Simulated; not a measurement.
# Hf$_{2}$N: a faulty run and its cure

Intended: Hf$_{2}$N, PBEsol, plane waves and PAW. The input:

```yaml
crystal:
  lattice:
    - [5.31312402, 0.0, 0.0]
    - [0.0, 5.31312402, 0.0]
    - [0.0, 0.0, 3.24209839]
  atoms:
    - { symbol: Hf, position: [0.29553637, 0.29553637, 0.0] }
    - { symbol: Hf, position: [0.70446363, 0.70446363, 0.0] }
    - { symbol: Hf, position: [0.79553637, 0.20446363, 0.5] }
    - { symbol: Hf, position: [0.20446363, 0.79553637, 0.5] }
    - { symbol: "N", position: [0.0, 0.0, 0.0] }
    - { symbol: "N", position: [0.5, 0.5, 0.5] }
basis:
  ecutwfc: 420
kpoints:
  mp_grid: { grid: [8, 8, 12] }
hamiltonian:
  xc: pbesol
  hubbard: { sites: [{ species: "N", l: d, u_eff: 4.0 }] }
scf:
  occupations: { method: gaussian, width: 0.1 }
output:
  forces: true
  stress: true
  eigenvalues: true
```

Command:

```bash
dft run input.yaml --threads 1 --pin off --max-ram 2560MiB --backend cpu --events-out ev --progress --plain --runs-dir out
```

Output, shortened:

```text
Error: inconsistent input (hamiltonian.hubbard.sites[].l, hamiltonian.hubbard.sites[].shell): the file of N doesn't list 3d, and it can't be added: PBE doesn't bind the shell 3d of the free atom, whose level lies at +0.75 eV. Type an atom or ion with it (hamiltonian.pseudopotentials.projection_atoms), take another file or name another shell
```

Problem. Name the fault and the cure.

Solution. The fault is a Hubbard U on a shell that the atom lacks. The term needs an orbital to project on. The cure is the entry removed.

The change to the input:

```diff
 hamiltonian:
-  hubbard: { sites: [{ species: "N", l: d, u_eff: 4.0 }] }
```

Result of the mended run: a pressure of -2.27 GPa, a largest force of 0.004 eV/Å, no gap.

Time of the mended run: 48 s on 1 thread of Arm Neoverse V1 (shared host), peak memory 0.68 GiB.